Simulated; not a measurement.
## Pd under changes of volume

One of the cells (14.750 Å³/atom); the others are scaled copies at fixed shape and fractional positions:

```
Pd
1.0
     0.00000    1.94650    1.94650
     1.94650    0.00000    1.94650
     1.94650    1.94650    0.00000
Pd
1
Cartesian
  0.0000 0.0000 0.0000
```

| Property | Result |
| --- | --- |
| Program | unnamed code |
| Functional | r2SCAN |
| Dispersion | D4 |
| Potentials or basis | all-electron LAPW, inner shells corrected to Dirac's equation |
| Cutoff | 266 eV (chosen from the basis error) |
| Basis error allowed | 0.001 eV/atom |
| k mesh | 12 × 12 × 12 |
| Occupations | gaussian, width 0.025 eV |
| Spin | no spin polarisation |
| Hubbard terms | Pd d U = 8 eV |

| volume (Å³/atom) | energy over the lowest point (meV/atom) | pressure (GPa) |
| --- | --- | --- |
| 13.865 | ? | ? |
| 14.160 | 30.01 | 11.8 |
| 14.455 | 12.48 | 7.2 |
| 14.750 | 2.78 | 3.3 |
| 15.045 | 0.00 | -0.3 |
| 15.340 | 3.17 | -3.1 |
| 15.635 | 11.25 | -5.8 |

What does the run at 13.865 Å³/atom give?

Energy over the lowest point 56.43 meV/atom; pressure 17.0 GPa.

Worked out: A Birch-Murnaghan fit of order 3 (a polynomial in V^(-2/3)) to the other rows has its minimum at 15.03 Å³/atom with B0 = V·E''(V) = 164 GPa and B' = 6.8. It gives 56.83 meV/atom at 13.865 Å³/atom, against the run's 56.43, and -dE/dV = 17.3 GPa, against 17.0.

Energies are extrapolated to zero smearing.

Caveats: U is the effective U less J, on atomic orbitals that reach past the spheres; U without spin polarisation on a metal has little footing; pairwise dispersion overbinds metals, which lowers pressure and volume; the U is typed as a test and isn't derived for this compound.

Time and hardware: 7 timed runs behind this (r2SCAN+D4+U single point) needed 10 to 18 s of wall time each (median 14 s), on one thread of Intel Xeon Platinum 8375C (Ice Lake). Launch command: `dft run input.yaml --threads 1 --pin off --max-ram 2560MiB --backend cpu --events-out ev --progress --plain --runs-dir out`. The hosts were shared with other jobs. The program was a development build.
